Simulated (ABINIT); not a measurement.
# TiPd (Pm-3m) in ABINIT: single point with PBEsol

Aim: the single point of TiPd with PBEsol.

All numbers are computed with ABINIT 10.8.3 (patched build); they aren't measurements. Logs are shortened: lines on timing, memory, paths and dates and some standing lists are left out, and cuts for length are marked. The log counts tension as positive stress, the text compression.

### 1 The structure

Symmetry: Pm-3m, No. 221, cubic system. Conventional cell: a = 3.180 Å, b = 3.180 Å, c = 3.180 Å, α = 90.00°, β = 90.00°, γ = 90.00°. Pd (site symmetry m-3m) has 8 Ti at 2.75 Å as nearest neighbours. Around Ti (site symmetry m-3m) lie 8 Pd at 2.75 Å.

### 2 Single point, PBEsol

The input, run.abi:

```
# Pseudopotentials
pp_dirpath "./"
pseudos "Pd.upf, Ti.upf"

# Structure
acell 3*1.0
rprim
     6.0093290763     0.0000000000     0.0000000000
     0.0000000000     6.0093290763     0.0000000000
     0.0000000000     0.0000000000     6.0093290763
ntypat 2
znucl 46 22
natom 2
typat 1 2
xcart
     0.0000000000     0.0000000000     0.0000000000
     1.5900000000     1.5900000000     1.5900000000 Angstrom

# Plane-wave basis
ecut 38.0

# k points
kptopt 1
ngkpt 6 6 6
nshiftk 1
shiftk 0.0 0.0 0.0

# Exchange and correlation
ixc -116133

# Bands and occupations
nband 19
occopt 3
tsmear 0.05 eV

# SCF cycle
nstep 100
tolvrs 1.0e-10

# Output
iomode 3
prtwf 0
prtden 0
prteig 0
prtebands 0
enunit 2
prtvol 2
```

Potentials or basis: PseudoDojo NC SR PBEsol v0.4.1 standard.

Launch:

```
abinit run.abi > log 2>&1
```

run.abo:

```text
.Version 10.8.3 of ABINIT
 Symmetries : space group Pm -3 m (#221); Bravais cP (primitive cubic)
================================================================================
 Values of the parameters that define the memory need of the present run
     intxc =       0    ionmov =       0      iscf =       7    lmnmax =       6
     lnmax =       6     mgfft =      36  mpssoang =       3    mqgrid =    3001
     natom =       2  nloc_mem =       1    nspden =       1   nspinor =       1
    nsppol =       1      nsym =      48    n1xccc =    2501    ntypat =       2
    occopt =       3   xclevel =       2
       mpw =        2449          nfft =       46656          nkpt =          20
================================================================================
================================================================================

--------------------------------------------------------------------------------
------------- Echo of variables that govern the present computation ------------
--------------------------------------------------------------------------------
 -outvars: echo values of preprocessed input variables --------
            acell      1.0000000000E+00  1.0000000000E+00  1.0000000000E+00 Bohr
              amu      1.06420000E+02  4.78800000E+01
             ecut      3.80000000E+01 Hartree
           enunit           2
              ixc     -116133
         kptrlatt        6    0    0      0    6    0      0    0    6
          kptrlen      3.60559745E+01
            natom           2
            nband          19
            ngfft          36      36      36
             nkpt          20
            nstep         100
             nsym          48
           ntypat           2
           occopt           3
           prtden           0
        prtebands           0
           prteig           0
           prtvol           2
            prtwf           0
            rprim      6.0093290763E+00  0.0000000000E+00  0.0000000000E+00
                       0.0000000000E+00  6.0093290763E+00  0.0000000000E+00
                       0.0000000000E+00  0.0000000000E+00  6.0093290763E+00
          spgroup         221
           tolvrs      1.00000000E-10
           tsmear      1.83746611E-03 Hartree
            typat      1  2
           xangst      0.0000000000E+00  0.0000000000E+00  0.0000000000E+00
                       1.5899999989E+00  1.5899999989E+00  1.5899999989E+00
            xcart      0.0000000000E+00  0.0000000000E+00  0.0000000000E+00
                       3.0046645382E+00  3.0046645382E+00  3.0046645382E+00
             xred      0.0000000000E+00  0.0000000000E+00  0.0000000000E+00
                       5.0000000000E-01  5.0000000000E-01  5.0000000000E-01
            znucl       46.00000   22.00000

================================================================================

 chkinp: Checking input parameters for consistency.

================================================================================
== DATASET  1 ==================================================================

--- !DatasetInfo
iteration_state: {dtset: 1, }
dimensions: {natom: 2, nkpt: 20, mband: 19, nsppol: 1, nspinor: 1, nspden: 1, mpw: 2449, }
cutoff_energies: {ecut:  38.0, pawecutdg:  -1.0, }
electrons: {nelect:   3.00000000E+01, charge:   0.00000000E+00, occopt:   3.00000000E+00, tsmear:   1.83746611E-03, }
meta: {optdriver: 0, ionmov: 0, optcell: 0, iscf: 7, paral_kgb: 0, }
...

 Real(R)+Recip(G) space primitive vectors, cartesian coordinates (Bohr,Bohr^-1):
 R(1)=  6.0093291  0.0000000  0.0000000  G(1)=  0.1664079  0.0000000  0.0000000
 R(2)=  0.0000000  6.0093291  0.0000000  G(2)=  0.0000000  0.1664079  0.0000000
 R(3)=  0.0000000  0.0000000  6.0093291  G(3)=  0.0000000  0.0000000  0.1664079
 Unit cell volume ucvol=  2.1700911E+02 bohr^3
 Angles (23,13,12)=  9.00000000E+01  9.00000000E+01  9.00000000E+01 degrees

 getcut: wavevector=  0.0000  0.0000  0.0000  ngfft=  36  36  36
         ecut(hartree)=     38.000   => boxcut(ratio)=   2.15884

[... 172 lines left out ...]

 cartesian forces (hartree/bohr) at end:
    1     -0.00000000000000    -0.00000000000000    -0.00000000000000
    2     -0.00000000000000    -0.00000000000000    -0.00000000000000
 frms,max,avg= 0.0000000E+00 0.0000000E+00   0.000E+00  0.000E+00  0.000E+00 h/b

 cartesian forces (eV/Angstrom) at end:
    1     -0.00000000000000    -0.00000000000000    -0.00000000000000
    2     -0.00000000000000    -0.00000000000000    -0.00000000000000
 frms,max,avg= 0.0000000E+00 0.0000000E+00   0.000E+00  0.000E+00  0.000E+00 e/A
 length scales=  1.000000000000  1.000000000000  1.000000000000 bohr
              =  0.529177210544  0.529177210544  0.529177210544 angstroms
 Fermi (or HOMO) energy (hartree) =   0.43195   Average Vxc (hartree)=  -0.46906
 Eigenvalues (hartree) for nkpt=  20  k points:
 kpt#   1, nband= 19, wtk=  0.00463, kpt=  0.0000  0.0000  0.0000 (reduced coord)
  -2.69619   -1.67464   -1.43679   -1.43679   -1.43679   -0.80240   -0.80240   -0.80240
   0.15952    0.24139    0.24139    0.31838    0.31838    0.31838    0.44668    0.44668
   0.50895    0.50895    0.50895
      occupation numbers for kpt#   1
   2.00000    2.00000    2.00000    2.00000    2.00000    2.00000    2.00000    2.00000
   2.00000    2.00000    2.00000    2.00000    2.00000    2.00000    0.00066    0.00066
   0.00000    0.00000    0.00000
 kpt#   2, nband= 19, wtk=  0.02778, kpt=  0.1667  0.0000  0.0000 (reduced coord)
  -2.69617   -1.67454   -1.43714   -1.43675   -1.43675   -0.80391   -0.80233   -0.80233
   0.17754    0.24798    0.25157    0.31540    0.31540    0.32161    0.43630    0.44969
   0.48793    0.48793    0.50379
      occupation numbers for kpt#   2
   2.00000    2.00000    2.00000    2.00000    2.00000    2.00000    2.00000    2.00000
   2.00000    2.00000    2.00000    2.00000    2.00000    2.00000    0.17176    0.00013
   0.00000    0.00000    0.00000
 kpt#   3, nband= 19, wtk=  0.02778, kpt=  0.3333  0.0000  0.0000 (reduced coord)
[... 128 lines left out ...]
  -2.69596   -1.67326   -1.43812   -1.43812   -1.43768   -0.80718   -0.80718   -0.80574
   0.26014    0.27245    0.27245    0.31030    0.35903    0.37999    0.37999    0.39451
   0.49874    0.51578    0.64304
      occupation numbers for kpt#  19
   2.00000    2.00000    2.00000    2.00000    2.00000    2.00000    2.00000    2.00000
   2.00000    2.00000    2.00000    2.00000    2.00000    2.00000    2.00000    2.00000
   0.00000    0.00000    0.00000
 kpt#  20, nband= 19, wtk=  0.00463, kpt=  0.5000  0.5000  0.5000 (reduced coord)
  -2.69594   -1.67313   -1.43808   -1.43808   -1.43808   -0.80713   -0.80713   -0.80713
   0.26875    0.26875    0.26875    0.35944    0.35944    0.36808    0.36808    0.36808
   0.51632    0.51632    0.67503
      occupation numbers for kpt#  20
   2.00000    2.00000    2.00000    2.00000    2.00000    2.00000    2.00000    2.00000
   2.00000    2.00000    2.00000    2.00000    2.00000    2.00000    2.00000    2.00000
   0.00000    0.00000    0.00000
 Fermi (or HOMO) energy (eV) =  11.75405   Average Vxc (eV)= -12.76373
 Eigenvalues (   eV  ) for nkpt=  20  k points:
 kpt#   1, nband= 19, wtk=  0.00463, kpt=  0.0000  0.0000  0.0000 (reduced coord)
 -73.36716  -45.56937  -39.09706  -39.09706  -39.09706  -21.83435  -21.83435  -21.83435
   4.34086    6.56859    6.56859    8.66354    8.66354    8.66354   12.15492   12.15492
  13.84928   13.84928   13.84928
 kpt#   2, nband= 19, wtk=  0.02778, kpt=  0.1667  0.0000  0.0000 (reduced coord)
 -73.36656  -45.56654  -39.10671  -39.09601  -39.09601  -21.87561  -21.83240  -21.83240
   4.83101    6.74794    6.84555    8.58244    8.58244    8.75145   11.87230   12.23682
  13.27729   13.27729   13.70875
 kpt#   3, nband= 19, wtk=  0.02778, kpt=  0.3333  0.0000  0.0000 (reduced coord)
 -73.36538  -45.56089  -39.12599  -39.09393  -39.09393  -21.95736  -21.82852  -21.82852
   6.05348    7.17580    7.52212    8.42878    8.42878    8.94259   11.23775   11.99159
  12.43160   12.43160   13.41343
 kpt#   4, nband= 19, wtk=  0.01389, kpt=  0.5000  0.0000  0.0000 (reduced coord)
 -73.36478  -45.55807  -39.13560  -39.09287  -39.09287  -21.99784  -21.82657  -21.82657
   6.81922    7.44562    8.18271    8.35610    8.35610    9.04748   10.86488   11.09169
  12.08918   12.08918   13.25710
 kpt#   5, nband= 19, wtk=  0.05556, kpt=  0.1667  0.1667  0.0000 (reduced coord)
[... 48 lines left out ...]
 -73.36192  -45.53882  -39.12351  -39.12351  -39.12343  -21.93080  -21.93080  -21.92988
   7.18061    7.55995    7.55995    8.51114    8.51114    8.86390   11.54223   11.54223
  13.29089   13.29089   14.91809
 kpt#  18, nband= 19, wtk=  0.05556, kpt=  0.5000  0.3333  0.3333 (reduced coord)
 -73.36136  -45.53519  -39.13424  -39.12291  -39.12227  -21.96749  -21.92916  -21.92579
   7.07767    7.44073    7.53782    8.50207    8.66332   10.38501   10.44125   11.33392
  13.28601   13.78131   16.44033
 kpt#  19, nband= 19, wtk=  0.02778, kpt=  0.5000  0.5000  0.3333 (reduced coord)
 -73.36078  -45.53159  -39.13336  -39.13336  -39.12138  -21.96461  -21.96461  -21.92542
   7.07874    7.41369    7.41369    8.44362    9.76973   10.33995   10.33995   10.73528
  13.57133   14.03507   17.49799
 kpt#  20, nband= 19, wtk=  0.00463, kpt=  0.5000  0.5000  0.5000 (reduced coord)
 -73.36025  -45.52815  -39.13208  -39.13208  -39.13208  -21.96320  -21.96320  -21.96320
   7.31309    7.31309    7.31309    9.78079    9.78079   10.01583   10.01583   10.01583
  14.04974   14.04974   18.36860
 Total charge density [el/Bohr^3]
)     Maximum=    1.8390E+00  at reduced coord.    0.0000    0.8889    0.9722
)Next maximum=    1.8390E+00  at reduced coord.    0.0000    0.1111    0.9722
)     Minimum=    2.1701E-02  at reduced coord.    0.5000    0.5000    0.0000
)Next minimum=    2.1701E-02  at reduced coord.    0.5000    0.0000    0.5000
   Integrated=    3.0000E+01

--- !EnergyTerms
iteration_state     : {dtset: 1, }
comment             : Components of total free energy in Hartree
kinetic             :  6.86539175935855E+01
hartree             :  4.06884643518540E+01
xc                  : -2.90924481802829E+01
Ewald energy        : -1.39307694602065E+02
psp_core            :  5.65992041450655E+00
local_psp           : -1.42446777797724E+02
non_local_psp       :  1.64866709847925E+00
internal            : -1.94195951121647E+02
'-kT*entropy'       : -1.29183582875649E-03
total_energy        : -1.94197242957476E+02
total_energy_eV     : -5.28437618602048E+03
band_energy         : -1.78702012098379E+01
...

 Cartesian components of stress tensor (hartree/bohr^3)
  sigma(1 1)=  2.60431793E-04  sigma(3 2)=  0.00000000E+00
  sigma(2 2)=  2.60431793E-04  sigma(3 1)=  0.00000000E+00
  sigma(3 3)=  2.60431793E-04  sigma(2 1)=  0.00000000E+00

-Cartesian components of stress tensor (GPa)         [Pressure= -7.6622E+00 GPa]
- sigma(1 1)=  7.66216788E+00  sigma(3 2)=  0.00000000E+00
- sigma(2 2)=  7.66216788E+00  sigma(3 1)=  0.00000000E+00
- sigma(3 3)=  7.66216788E+00  sigma(2 1)=  0.00000000E+00

== END DATASET(S) ==============================================================
================================================================================

 -outvars: echo values of variables after computation  --------
            acell      1.0000000000E+00  1.0000000000E+00  1.0000000000E+00 Bohr
           etotal     -1.9419724296E+02
            fcart     -0.0000000000E+00 -0.0000000000E+00 -0.0000000000E+00
                      -0.0000000000E+00 -0.0000000000E+00 -0.0000000000E+00
            rprim      6.0093290763E+00  0.0000000000E+00  0.0000000000E+00
                       0.0000000000E+00  6.0093290763E+00  0.0000000000E+00
                       0.0000000000E+00  0.0000000000E+00  6.0093290763E+00
           strten      2.6043179281E-04  2.6043179281E-04  2.6043179281E-04
                       0.0000000000E+00  0.0000000000E+00  0.0000000000E+00
           xangst      0.0000000000E+00  0.0000000000E+00  0.0000000000E+00
                       1.5899999989E+00  1.5899999989E+00  1.5899999989E+00
             xred      0.0000000000E+00  0.0000000000E+00  0.0000000000E+00
                       5.0000000000E-01  5.0000000000E-01  5.0000000000E-01
 Calculation completed.
```

It took 25 s on 1 thread of Intel Xeon 6975P-C (Granite Rapids), shared host; peak memory 0.08 GiB.

Results:

```
Free energy                                           : -5284.3762 eV
Pressure                                              : -7.7 GPa
Band gap on the k mesh                                : none (metal or under the smearing width)
Valence electrons inside the program's atomic spheres : Pd 15.22; Ti 9.42
```
